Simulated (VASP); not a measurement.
The system is BaAlSiH.

```
Ba Si Al H
1.0
     4.33423    0.00000    0.00000
    -2.16711    3.75355    0.00000
     0.00000    0.00000    5.26255
Ba Si Al H
1 1 1 1
Direct
  0.00000 0.00000 0.00044
  0.33333 0.66667 0.54231
  0.66667 0.33333 0.46525
  0.66667 0.33333 0.13491
```

The cell comes from a database or a generator and needn't be the stable form of this composition.

| Item | Value |
| --- | --- |
| Program | VASP 6.6.1 |
| Task | single point |
| Functional | PBE |
| Potentials or basis | VASP PAW PBE potentials, release 64 (Ba_sv, Si, Al, H) |
| Cutoff | 520 eV |
| k mesh | 7 × 7 × 5 |
| Occupations | fermi-dirac, width 0.05 eV |
| Spin | no spin polarisation |

On this cell: pressure 0.0 GPa; largest force 0.040 eV/Å; band gap on the k mesh 0.82 eV, indirect (least direct gap 1.19 eV).

The same run follows on a disturbed copy (atoms moved at random, drawn with an rms of 0.05 Å):

```
Ba Si Al H
1.0
     4.33423    0.00000    0.00000
    -2.16711    3.75355    0.00000
     0.00000    0.00000    5.26255
Ba Si Al H
1 1 1 1
Direct
  0.00561 0.01163 0.99794
  0.33685 0.67172 0.53874
  0.66811 0.34204 0.46902
  0.67176 0.34962 0.13816
```

Question: What does the disturbed cell give?

Answer: The energy moves by +1.7 meV/atom; pressure 0.0 GPa; largest force 0.215 eV/Å; band gap on the k mesh 0.77 eV, indirect (least direct gap 1.15 eV).

Forces on the atoms (eV/Å):
```
Ba  -0.028 -0.006  0.095
Si  -0.135  0.144  0.086
Al   0.131 -0.073 -0.118
H    0.032 -0.065 -0.063
```

Stress tensor (GPa, compression positive):
```
 0.19 -0.07 -0.06
-0.07 -0.10  0.09
-0.06  0.09 -0.22
```

Caveats: spin-orbit coupling is left out, which moves the levels of the heavy elements; an odd mesh through Γ misses points on the zone boundary, where band edges often lie.

Of two timed runs behind this (PBE single point; inputs of 4 atoms), the shorter took 29 s of wall time and the longer 1.7 min, on one MPI rank of Intel Xeon Platinum 8259CL (Skylake/Cascade Lake). Launch command: `mpirun -np 1 vasp_std > vasp.out`. The hosts were shared with other jobs, which can slow a run.
